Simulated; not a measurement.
The geometry is COD entry 1523583, unchecked; take it as a test cell. The listed cell was then made from it by scaling, straining or moving an atom.

An input for ZrIr: DFT, PBEsol, all-electron LAPW, scalar-relativistic.

Command: `dft run input.yaml --threads 1 --pin off --max-ram 3072MiB --backend cpu --events-out ev --progress --plain --runs-dir out` The run took 22 s on 1 thread of Intel(R) Xeon(R) Platinum 8488C (Sapphire Rapids) (shared host), peak memory 0.5 GiB.

```yaml
crystal:
  lattice:
    - [3.2502667087, 0.0, 0.0]
    - [0.0, 3.2502667087, 0.0]
    - [0.0, 0.0, 3.2502667087]
  atoms:
    - { symbol: Zr, position: [0.5, 0.5, 0.5] }
    - { symbol: Ir, position: [0.0, 0.0, 0.0] }
kpoints:
  mp_grid: { grid: [10, 10, 10] }
  band_path:
    path:
      - [0.0, 0.0, 0.0]
      - [0.0, 0.5, 0.0]
      - [0.5, 0.5, 0.0]
      - [0.0, 0.0, 0.0]
      - [0.5, 0.5, 0.5]
      - [0.0, 0.5, 0.0]
      - [0.5, 0.5, 0.5]
      - [0.5, 0.5, 0.0]
    npoints: 5
scf:
  occupations: { method: fermi_dirac, width: 0.05 }
hamiltonian:
  xc: pbesol
  pseudopotentials: { kind: all_electron, lapw: { basis_error: 0.00025 } }
output:
  forces: true
  stress: true
  eigenvalues: true
```

The results part of the log:

```
SCF 1 converged in 9 iterations: F = -582763.183901 eV  dr2 = 2.09e-8
NSCF: frozen V_eff on 36 k-points
SCF converged after 9 iterations
Free energy (F): -582763.183901 eV
Harris-Foulkes:  -582763.183901 eV  (|F-HF|=2.76e-8)
Internal energy: -582763.168219 eV  (E = F + TS)
E sigma→0 (E₀):  -582763.176060 eV
Entropy (-TS):   -0.015682 eV (-7.841 meV/atom)
Fermi energy:    24.146891 eV
--- Per-component energies (eV) ---
  E_band       = -7075.501365
  E_kinetic    = 649709.537093
  E_xc         = -12394.309578
  E_electrostatic = -1220078.395735  (all electrons and nuclei)
  E_smearing   = -0.015682  (= −TS)
  E_closure    = 0.000000  (closes the sum)
  E_atoms      = -582743.621353  (free atoms, spherical and without spin; not in F)
  Σ components = -582763.183901   (vs F -582763.183901, Δ=0.00e0)
  Basis errors (estimates in eV, not in F): energy 5.9e-5 per atom: plane waves 4.8e-5 (2.5e-5 summed), levels above the bands 7.5e-96, relativity 8.4e-9, radial functions 1.0e-5, core shells 3.9e-8; eigenvalues (radial functions only) 1.1e-6; not estimated: angular momenta, meshes, grids; target (lapw.basis_error) 2.5e-4; muffin-tin radii Zr 1.353 Å, Ir 1.462 Å
--- Forces (eV/Å), atoms counted from 1 ---
  atom   1  Zr    -0.00000000    -0.00000000     0.00000000
  atom   2  Ir    -0.00000000     0.00000000    -0.00000000
  max |Σ_I F_I| component: 1.24e-29 eV/Å
--- Stress (GPa, compression-positive) ---
        3.448946       0.000000       0.000000
        0.000000       3.448946       0.000000
        0.000000       0.000000       3.448946
  P = ⅓ Tr σ = 3.4489 GPa (34.489 kbar)
--- Band table (eV; the first three rows and the last of 56) ---
  k-point 0: bands = ["-374.4202", "-287.5489", "-287.5489", "-287.5489", "-260.7207", "-260.7207", "-260.6957", "-260.6957", "-260.6957", "-144.9818", "-144.9818", "-144.9765", "-144.9765", "-144.9765", "-68.2132", "-32.5956", "-32.5956", "-32.5956", "-32.5821", "-32.5821", "-32.5821", "-32.5655", "-25.0679", "-25.0679", "-25.0679", "-25.0159", "-2.8882", "-2.8882", "-2.8882", "15.6164", "18.3041", "18.3041", "21.5442", "21.5442", "21.5442", "25.4878", "25.4878", "28.6850", "28.6850", "28.6850", "31.6770", "31.6770", "31.6770"]
  k-point 1: bands = ["-374.4202", "-287.5489", "-287.5489", "-287.5489", "-260.7207", "-260.7207", "-260.6957", "-260.6957", "-260.6957", "-144.9818", "-144.9818", "-144.9765", "-144.9765", "-144.9765", "-68.2130", "-32.5957", "-32.5956", "-32.5956", "-32.5821", "-32.5820", "-32.5820", "-32.5655", "-25.1327", "-25.0673", "-25.0673", "-24.9519", "-2.9424", "-2.8864", "-2.8864", "15.8347", "18.4004", "18.4719", "21.5205", "21.5205", "21.6022", "25.2339", "25.5736", "27.8995", "27.8995", "28.5377", "30.9998", "32.6887", "32.6887"]
  k-point 2: bands = ["-374.4202", "-287.5489", "-287.5489", "-287.5489", "-260.7207", "-260.7207", "-260.6957", "-260.6957", "-260.6957", "-144.9818", "-144.9818", "-144.9765", "-144.9765", "-144.9765", "-68.2127", "-32.5958", "-32.5956", "-32.5956", "-32.5821", "-32.5820", "-32.5820", "-32.5655", "-25.2107", "-25.0658", "-25.0658", "-24.8760", "-3.0816", "-2.8816", "-2.8816", "16.4557", "18.6804", "18.9217", "21.4693", "21.4693", "21.7630", "24.5686", "25.7144", "26.6524", "26.6524", "28.1512", "29.6842", "34.6129", "34.6129"]
  k-point 55: bands = ["-374.4202", "-287.5489", "-287.5489", "-287.5489", "-260.7207", "-260.7207", "-260.6957", "-260.6957", "-260.6957", "-144.9818", "-144.9818", "-144.9765", "-144.9765", "-144.9765", "-68.2086", "-32.5960", "-32.5960", "-32.5960", "-32.5818", "-32.5818", "-32.5818", "-32.5658", "-25.1158", "-25.1158", "-25.1158", "-24.8893", "-3.2997", "-3.2997", "-3.2997", "20.3870", "20.3870", "20.3870", "21.4554", "21.4554", "21.4554", "23.4704", "23.4704", "27.1044", "28.9841", "28.9841", "34.0981", "34.0981", "34.0981"]
```
